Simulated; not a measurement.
**SnI4 — 119Sn Mössbauer parameters**

Cell: a computed structure from the Materials Project (it need not be an observed phase) whose atoms were relaxed with PBE, the cell held.

```cif
data_SnI4
_symmetry_space_group_name_H-M 'Pa-3'
_symmetry_Int_Tables_number 205
_cell_length_a 12.6159
_cell_length_b 12.6159
_cell_length_c 12.6159
_cell_angle_alpha 90.000
_cell_angle_beta 90.000
_cell_angle_gamma 90.000
loop_
_atom_site_label
_atom_site_type_symbol
_atom_site_symmetry_multiplicity
_atom_site_Wyckoff_symbol
_atom_site_fract_x
_atom_site_fract_y
_atom_site_fract_z
Sn Sn 8 c 0.1317 0.1317 0.1317
I9 I 8 c 0.2553 0.2553 0.2553
I17 I 24 d 0.0145 0.0020 0.2566
```

One atom of each set is listed.

Method: Kohn–Sham DFT, PBE, plane waves and PAW, scalar-relativistic, 420 eV cutoff, Γ-centred 3×3×3 k-points, Fermi–Dirac smearing 0.02 eV.

Isomer shifts (against SnO₂) follow from the electron density at the nucleus, δ = α(ρ − ρ₀), with α = 0.099 mm s⁻¹ a₀³ and ρ₀ = 183191.44 a₀⁻³ from a line fitted to 8 measured compounds at this level of theory (rms miss 0.12 mm/s). ΔE_Q = ½eQV_zz(1 + η²/3)^½ with Q = -0.132 b for the 23.9 keV state.

(1) Give the isomer shift and quadrupole splitting of each Sn site.

Results:

(1) 

| site | atoms | first shell | ρ − ρ₀ (a₀⁻³) | δ (mm/s) | ΔE_Q (mm/s) | η |
| --- | --- | --- | --- | --- | --- | --- |
| Sn | 8 | 4 I at 2.70–2.71 Å | 16.0 | 1.58 | 0.05 | 0.00 |

The shift of Sn is between ionic Sn(IV) and covalent tin.

Without spin–orbit coupling the gradients at and beside I can be off by some per cent, at some sites by more.

Timing: a run of the calculation behind this (40 atoms in its input) took 2.4 min of wall time on 4 threads of Intel Xeon 6975P-C (Granite Rapids), with a peak memory of 8.1 GiB. Launch command: `dft run input.yaml --threads 4 --pin off --max-ram 10240MiB --backend cpu --events-out ev --progress --plain --runs-dir out`. The host was shared, so the time is rough. The program was a development build.
